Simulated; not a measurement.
Space group Pm-3m (No. 221). a = 3.987 Å, b = 3.987 Å, c = 3.987 Å, α = 90.00°, β = 90.00°, γ = 90.00°
| atom | site | symmetry | x | y | z |
| --- | --- | --- | --- | --- | --- |
| Li | 3d | 4/mm.m | 0.5000 | 0.0000 | 0.0000 |
| Br | 1b | m-3m | 0.5000 | 0.5000 | 0.5000 |
| O | 1a | m-3m | 0.0000 | 0.0000 | 0.0000 |

Equation of state of this Li₃BrO structure (not necessarily the ground state), with shape and atoms relaxed at each volume where symmetry leaves them free. The calculation used DFT PBE, scalar-relativistic, plane waves, PAW.

Plane waves to 420 eV, a k mesh through Γ of 6×6×6 on the computed 5-atom cell and Gaussian smearing (0.02 eV); no spin polarisation.

| V (Å³/atom) | E − E(largest V) (meV/atom) | P (GPa) | gap on mesh (eV) |
| --- | --- | --- | --- |
| 11.156 | 18.09 | 8.13 | 4.53 |
| 11.536 | 1.87 | 5.60 | 4.49 |
| 11.916 | -8.81 | 3.44 | 4.46 |
| 12.297 | -14.70 | 1.59 | 4.43 |
| 12.677 | -16.56 | 0.00 | 4.40 |
| 13.057 | -14.88 | -1.37 | 4.21 |
| 13.438 | -10.21 | -2.54 | 4.04 |
| 13.945 | 0.00 | -3.86 | 3.83 |

Fit a third-order Birch–Murnaghan equation to E(V).

V0 = 12.68 Å³/atom, B0 = 49 GPa, B0' = 4.1.

Wall times with 5 atoms in the input, where recorded: PBE single point (7 runs), 3 to 3.4 s each; PBE cell relaxation, 28 s. They ran on one thread of Intel Xeon at 2.5 GHz (Skylake/Cascade Lake). Each time covers all that its run computed. The hosts were shared with other jobs. The program was a development build.
